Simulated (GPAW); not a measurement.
# Ti (P6_3/mmc) in GPAW: further runs

One crystal, Ti, is run at these levels: PBEsol; tasks: relaxation of cell and atoms.

Everything below comes from runs of GPAW 26.7.0. Logs are shortened: lines on timing, memory, paths and dates and some standing lists are left out, and cuts for length are marked. The log counts tension as positive stress, the text compression.

### 1 The crystal as given

Symmetry: P6_3/mmc, No. 194, hexagonal system. The conventional cell has a = 2.950 Å, b = 2.950 Å, c = 4.680 Å, α = 90.00°, β = 90.00°, γ = 120.00°. Around Ti (site symmetry -6m2) lie 12 Ti at 2.89 to 2.95 Å.

### 2 Relaxation of cell and atoms, PBEsol, target pressure 20 GPa, at which the enthalpy is minimised

File run.py:

```python
from ase import Atoms
from ase.filters import FrechetCellFilter
from ase.io import write
from ase.optimize import BFGS
from ase.units import GPa
from gpaw import GPAW, PW, setup_paths

setup_paths.insert(0, '.')

atoms = Atoms(['Ti', 'Ti'],
              cell=[[2.95, 0.0, 0.0],
                    [-1.475, 2.5547749412, 0.0],
                    [0.0, 0.0, 4.68]],
              scaled_positions=[[0.6666666667, 0.3333333333, 0.75],
                                [0.3333333333, 0.6666666667, 0.25]],
              pbc=True)

calc = GPAW(mode=PW(600),
            xc='PBEsol',
            kpts={'size': (8, 8, 4), 'gamma': True},
            occupations={'name': 'fermi-dirac', 'width': 0.05},
            nbands=24,
            convergence={'density': 1e-05, 'forces': 0.0001},
            maxiter=150,
            txt='gpaw.txt')
atoms.calc = calc
opt = BFGS(FrechetCellFilter(atoms, scalar_pressure=20 * GPa), trajectory='relax.traj', logfile='-')
done = opt.run(fmax=0.02, steps=60)
calc.write('gs.gpw')
write('result.traj', atoms)
print('Converged:', done)
print('Cell:', atoms.cell.cellpar().round(4))
print('Volume:', round(atoms.get_volume(), 4))
print(atoms.get_scaled_positions().round(5))
```

Potentials or basis: PAW data sets generated in the run's folder for this functional, pw.

Started as:

```sh
$ gpaw-setup -f PBEsol Ti
$ OMP_NUM_THREADS=1 python run.py
```

gpaw.txt:

```text
__  _  _
 | _ |_)|_||  |
 |__||  | ||/\| - 26.7.0

Input parameters:
  mode=PW(ecut=600.0),
  convergence={'density': 1e-05, 'forces': 0.0001},
  kpts=MonkhorstPack(size=(8, 8, 4), gamma=True),
  maxiter=150,
  nbands=24,
  occupations=Occupations(name='fermi-dirac', width=0.05),
  xc=XC(name='PBEsol')

Diagonalizing LCAO Hamiltonian
Converting LCAO to pw mode

          Ti

        Ti

Atoms  # Å, Bohr magnetons
|   | symbol |         x |        y |        z |    initial magnetic moments |
|---|--------|-----------|----------|----------|-----------------------------|
| 0 |     Ti |  1.475000 | 0.851592 | 3.510000 | ( 0.0000,  0.0000,  0.0000) |
| 1 |     Ti | -0.000000 | 1.703183 | 1.170000 | ( 0.0000,  0.0000,  0.0000) |

Unit cell  # Å
| periodic |         x |        y |        z |  lengths |     angles |
|----------|-----------|----------|----------|----------|------------|
|      yes |  2.950000 | 0.000000 | 0.000000 | 2.950000 |  90.000000 |
|      yes | -1.475000 | 2.554775 | 0.000000 | 2.950000 |  90.000000 |
|      yes |  0.000000 | 0.000000 | 4.680000 | 4.680000 | 120.000000 |

Number of symmetries: 12
Symmetry operations  # r_c * U_cc + t_c -> r_c
|    | kind |            matrix            |
|----|------|------------------------------|
|  0 |  σ   |  1, 1, 0,  0,-1, 0,  0, 0, 1 |
|  1 |  S6  |  1, 1, 0, -1, 0, 0,  0, 0,-1 |
|  2 |  E   |  1, 0, 0,  0, 1, 0,  0, 0, 1 |
|  3 |  C2  |  1, 0, 0, -1,-1, 0,  0, 0,-1 |
|  4 |  C2  |  0, 1, 0,  1, 0, 0,  0, 0,-1 |
|  5 |  C3  |  0, 1, 0, -1,-1, 0,  0, 0, 1 |
|  6 |  S6  |  0,-1, 0,  1, 1, 0,  0, 0,-1 |
|  7 |  σ   |  0,-1, 0, -1, 0, 0,  0, 0, 1 |
|  8 |  σ   | -1, 0, 0,  1, 1, 0,  0, 0, 1 |
|  9 |  i   | -1, 0, 0,  0,-1, 0,  0, 0,-1 |
| 10 |  C3  | -1,-1, 0,  1, 0, 0,  0, 0, 1 |
| 11 |  C2  | -1,-1, 0,  0, 1, 0,  0, 0,-1 |
[... 110 lines left out ...]
SCF iterations
|iter     | |      energy | eigst |  dens |force |
|---------|-|-------------|-------|-------|------|
|iter:   1| |  -14.857862 | -0.10 |       |      |
|iter:   2| |  -14.736050 | -2.52 | -1.21 |      |
|iter:   3| |  -14.328326 | -1.29 | -1.26 |      |
|iter:   4| |  -14.331384 | -3.36 | -1.96 |      |
|iter:   5| |  -14.333175c| -3.71 | -2.29 |      |
|iter:   6| |  -14.333222c| -5.59 | -3.34 |      |
|iter:   7| |  -14.333231c| -6.31 | -3.80 |      |
|iter:   8| |  -14.333231c| -8.13c| -4.69 |      |
|iter:   9| |  -14.333231c| -8.36c| -5.21c|      |
|iter:  10| |  -14.333231c| -8.62c| -5.61c|-3.29 |
|iter:  11| |  -14.333231c| -9.47c| -6.45c|-4.86c|

Converged in 11 steps
Energy contributions relative to reference atoms: (reference = -46395.495296)

Energy contributions:
  Kinetic:           7.655708
  Coulomb:          -8.087854
  Zero:              0.046948
  External:          0.000000
  Xc:              -13.942019
  Entropy:          -0.012030
  Spinorbit:         0.000000
  ----------------------------
  Free energy:     -14.339246
  Extrapolated:    -14.333231

dipole moment: (0.000000, 0.000000, 0.000000)  # |e|*Ang
[... 26 lines left out ...]
No gap
No difference between direct/indirect transitions

Stress tensor  # eV/Ang^3
|        x |        y |        z |
|----------|----------|----------|
| 0.038153 | 0.000000 | 0.000000 |
| 0.000000 | 0.038153 | 0.000000 |
| 0.000000 | 0.000000 | 0.043684 |

Forces  # eV/Ang
|       x |        y |        z |
|---------|----------|----------|
| 0.00000 | -0.00000 |  0.00001 |  # Ti   0
| 0.00000 | -0.00000 | -0.00001 |  # Ti   1

Interpolating wave functions to new cell

          Ti

        Ti

Atoms  # Å, Bohr magnetons
|   | symbol |         x |        y |        z |    initial magnetic moments |
|---|--------|-----------|----------|----------|-----------------------------|
| 0 |     Ti |  1.445026 | 0.834286 | 3.436277 | ( 0.0000,  0.0000,  0.0000) |
| 1 |     Ti | -0.000000 | 1.668572 | 1.145425 | ( 0.0000,  0.0000,  0.0000) |

Unit cell  # Å
| periodic |         x |         y |         z |  lengths |     angles |
|----------|-----------|-----------|-----------|----------|------------|
|      yes |  2.890052 |  0.000000 |  0.000000 | 2.890052 |  90.000000 |
|      yes | -1.445026 |  2.502858 | -0.000000 | 2.890052 |  90.000000 |
|      yes |  0.000000 | -0.000000 |  4.581702 | 4.581702 | 120.000000 |
[... 200 lines left out ...]
          Ti

        Ti

Atoms  # Å, Bohr magnetons
|   | symbol |         x |        y |        z |    initial magnetic moments |
|---|--------|-----------|----------|----------|-----------------------------|
| 0 |     Ti |  1.379902 | 0.796687 | 3.273477 | ( 0.0000,  0.0000,  0.0000) |
| 1 |     Ti | -0.000000 | 1.593374 | 1.091161 | ( 0.0000,  0.0000,  0.0000) |

Unit cell  # Å
| periodic |         x |        y |         z |  lengths |     angles |
|----------|-----------|----------|-----------|----------|------------|
|      yes |  2.759804 | 0.000000 | -0.000000 | 2.759804 |  90.000000 |
|      yes | -1.379902 | 2.390061 | -0.000000 | 2.759804 |  90.000000 |
|      yes |  0.000000 | 0.000000 |  4.364638 | 4.364638 | 120.000000 |

Number of symmetries: 12
Symmetry operations  # r_c * U_cc + t_c -> r_c
|    | kind |            matrix            |
|----|------|------------------------------|
|  0 |  σ   |  1, 1, 0,  0,-1, 0,  0, 0, 1 |
|  1 |  S6  |  1, 1, 0, -1, 0, 0,  0, 0,-1 |
|  2 |  E   |  1, 0, 0,  0, 1, 0,  0, 0, 1 |
|  3 |  C2  |  1, 0, 0, -1,-1, 0,  0, 0,-1 |
|  4 |  C2  |  0, 1, 0,  1, 0, 0,  0, 0,-1 |
|  5 |  C3  |  0, 1, 0, -1,-1, 0,  0, 0, 1 |
|  6 |  S6  |  0,-1, 0,  1, 1, 0,  0, 0,-1 |
|  7 |  σ   |  0,-1, 0, -1, 0, 0,  0, 0, 1 |
|  8 |  σ   | -1, 0, 0,  1, 1, 0,  0, 0, 1 |
|  9 |  i   | -1, 0, 0,  0,-1, 0,  0, 0,-1 |
| 10 |  C3  | -1,-1, 0,  1, 0, 0,  0, 0, 1 |
| 11 |  C2  | -1,-1, 0,  0, 1, 0,  0, 0,-1 |
[... 110 lines left out ...]
SCF iterations
|iter     | |      energy | eigst |  dens |force |
|---------|-|-------------|-------|-------|------|
|iter:   1| |  -14.988864 | +0.29 |       |      |
|iter:   2| |  -14.773998 | -2.07 | -1.13 |      |
|iter:   3| |  -14.016134 | -1.01 | -1.18 |      |
|iter:   4| |  -14.035705 | -3.38 | -2.03 |      |
|iter:   5| |  -14.045174 | -3.57 | -2.29 |      |
|iter:   6| |  -14.045190c| -6.07 | -3.42 |      |
|iter:   7| |  -14.045194c| -7.19 | -3.84 |      |
|iter:   8| |  -14.045194c| -7.52c| -4.82 |      |
|iter:   9| |  -14.045194c| -8.13c| -5.56c|      |
|iter:  10| |  -14.045194c| -8.62c| -5.98c|-3.54 |
|iter:  11| |  -14.045194c| -9.15c| -6.32c|-4.19c|

Converged in 11 steps
Energy contributions relative to reference atoms: (reference = -46395.495296)

Energy contributions:
  Kinetic:          25.478215
  Coulomb:         -20.551614
  Zero:              0.014164
  External:          0.000000
  Xc:              -18.980647
  Entropy:          -0.010624
  Spinorbit:         0.000000
  ----------------------------
  Free energy:     -14.050506
  Extrapolated:    -14.045194

dipole moment: (0.000000, 0.000000, 0.000000)  # |e|*Ang
[... 26 lines left out ...]
No gap
No difference between direct/indirect transitions

Stress tensor  # eV/Ang^3
|         x |         y |         z |
|-----------|-----------|-----------|
| -0.144336 |  0.000000 |  0.000000 |
|  0.000000 | -0.144336 |  0.000000 |
|  0.000000 |  0.000000 | -0.145102 |

Forces  # eV/Ang
|       x |        y |        z |
|---------|----------|----------|
| 0.00000 |  0.00000 |  0.00002 |  # Ti   0
| 0.00000 | -0.00000 | -0.00002 |  # Ti   1

Interpolating wave functions to new cell

          Ti

        Ti

Atoms  # Å, Bohr magnetons
|   | symbol |         x |        y |        z |    initial magnetic moments |
|---|--------|-----------|----------|----------|-----------------------------|
| 0 |     Ti |  1.387807 | 0.801251 | 3.293141 | ( 0.0000,  0.0000,  0.0000) |
| 1 |     Ti | -0.000000 | 1.602502 | 1.097715 | ( 0.0000,  0.0000,  0.0000) |

Unit cell  # Å
| periodic |         x |         y |         z |  lengths |     angles |
|----------|-----------|-----------|-----------|----------|------------|
|      yes |  2.775614 | -0.000000 |  0.000000 | 2.775614 |  90.000000 |
|      yes | -1.387807 |  2.403752 | -0.000000 | 2.775614 |  90.000000 |
|      yes |  0.000000 |  0.000000 |  4.390856 | 4.390856 | 120.000000 |
[... 396 lines left out ...]
No gap
No difference between direct/indirect transitions

Stress tensor  # eV/Ang^3
|         x |         y |         z |
|-----------|-----------|-----------|
| -0.124949 |  0.000000 |  0.000000 |
| -0.000000 | -0.124949 | -0.000000 |
|  0.000000 | -0.000000 | -0.124557 |

Forces  # eV/Ang
|        x |       y |        z |
|----------|---------|----------|
| -0.00000 | 0.00000 |  0.00001 |  # Ti   0
|  0.00000 | 0.00000 | -0.00001 |  # Ti   1

# Writing to gs.gpw (mode='')
```

Run time: 2.5 min. Hardware: 1 thread of Intel Xeon at 2.50GHz (Skylake/Cascade Lake), shared host; peak memory 0.21 GiB.

What came out:

```
Free energy                                            : -14.1173 eV
Relaxed volume                                         : 14.63 Å³/atom
Relaxed cell                                           : a = 2.775 Å, b = 2.775 Å, c = 4.389 Å, α = 90.00°, β = 90.00°, γ = 120.00°
Space group after relaxing (to 0.05 Å)                 : P6_3/mmc (No. 194)
Energy change on relaxing (the enthalpy is what falls) : +110.5 meV/atom
Ionic steps                                            : 5
Pressure after relaxing                                : 20.0 GPa
Band gap on the k mesh                                 : none (metal or under the smearing width)
```

Step by step:
```
step  energy change (eV)  largest force (eV/Å)  pressure (GPa)  volume (Å³)
   1              0.0000                0.0000           -6.41        35.27
   2             -0.0302                0.0000            0.52        33.14
   3              0.2880                0.0000           23.17        28.79
   4              0.2167                0.0000           19.78        29.30
   5              0.2211                0.0000           20.00        29.26
```

Final structure:
```cif
data_structure
_symmetry_space_group_name_H-M 'P 1'
_symmetry_Int_Tables_number 1
_cell_length_a 2.7746
_cell_length_b 2.7746
_cell_length_c 4.3889
_cell_angle_alpha 90.000
_cell_angle_beta 90.000
_cell_angle_gamma 120.000
_cell_volume 29.26
loop_
_atom_site_label
_atom_site_type_symbol
_atom_site_fract_x
_atom_site_fract_y
_atom_site_fract_z
_atom_site_occupancy
Ti1 Ti 0.66667 0.33333 0.75000 1
Ti2 Ti 0.33333 0.66667 0.25000 1
```

Caveat: the real-space grid changes only in steps as the cell moves; the volume moved by over 15 % at a fixed basis, so the end points are rough.

### 3 Relaxation of cell and atoms, PBEsol, target pressure 30 GPa, at which the enthalpy is minimised

Edit run.py of step 2 so:

```diff
@@ -26,3 +26,3 @@
 atoms.calc = calc
-opt = BFGS(FrechetCellFilter(atoms, scalar_pressure=20 * GPa), trajectory='relax.traj', logfile='-')
+opt = BFGS(FrechetCellFilter(atoms, scalar_pressure=30 * GPa), trajectory='relax.traj', logfile='-')
 done = opt.run(fmax=0.02, steps=60)
```

Potentials or basis: PAW data sets generated in the run's folder for this functional, pw.

Started as:

```sh
$ gpaw-setup -f PBEsol Ti
$ OMP_NUM_THREADS=1 python run.py
```

Run time: 2.9 min. Hardware: 1 thread of Intel Xeon at 2.50GHz (Skylake/Cascade Lake), shared host; peak memory 0.21 GiB.

It converged, with:

- Free energy: -13.8913 eV
- Relaxed volume: 13.93 Å³/atom
- Relaxed cell: a = 2.729 Å, b = 2.729 Å, c = 4.320 Å, α = 90.00°, β = 90.00°, γ = 120.00°
- Space group after relaxing (to 0.05 Å): P6_3/mmc (No. 194)
- Energy change on relaxing (the enthalpy is what falls): +223.9 meV/atom
- Ionic steps: 5
- Pressure after relaxing: 30.0 GPa
- Band gap on the k mesh: none (metal or under the smearing width)

Stress tensor (GPa, compression positive):
```
29.90  0.00  0.00
 0.00 29.90  0.00
 0.00  0.00 30.18
```

Step by step:
```csv
step,energy change (eV),largest force (eV/Å),pressure (GPa),volume (Å³)
1,0.0000,0.0000,-6.41,35.27
2,-0.0161,0.0000,3.59,32.37
3,0.5703,0.0000,34.77,27.28
4,0.4399,0.0000,29.68,27.91
5,0.4478,0.0000,29.99,27.87
```

Final structure:
```cif
data_structure
_symmetry_space_group_name_H-M 'P 1'
_symmetry_Int_Tables_number 1
_cell_length_a 2.7291
_cell_length_b 2.7291
_cell_length_c 4.3202
_cell_angle_alpha 90.000
_cell_angle_beta 90.000
_cell_angle_gamma 120.000
_cell_volume 27.87
loop_
_atom_site_label
_atom_site_type_symbol
_atom_site_fract_x
_atom_site_fract_y
_atom_site_fract_z
_atom_site_occupancy
Ti1 Ti 0.66667 0.33333 0.75000 1
Ti2 Ti 0.33333 0.66667 0.25000 1
```

Levels at points of the mesh, in eV from the Fermi level:
| k point | band 9 | band 10 | band 11 | band 12 | band 13 | band 14 | band 15 | band 16 |
| --- | --- | --- | --- | --- | --- | --- | --- | --- |
| (0.00, 0.00, 0.00) | -6.58 | -3.31 | 0.81 | 0.81 | 1.01 | 1.51 | 1.51 | 1.55 |
| (0.00, 0.00, 0.50) | -4.44 | -4.44 | 0.06 | 0.06 | 0.69 | 0.69 | 0.69 | 0.69 |
| (0.50, 0.50, 0.00) | -2.97 | -2.65 | -2.55 | -0.29 | 0.42 | 0.82 | 1.50 | 4.35 |
| (0.50, 0.50, 0.50) | -3.24 | -3.24 | -1.19 | -1.19 | 2.06 | 2.06 | 2.13 | 2.13 |

Caveat: the real-space grid changes only in steps as the cell moves; the volume moved by over 15 % at a fixed basis, so the end points are rough.
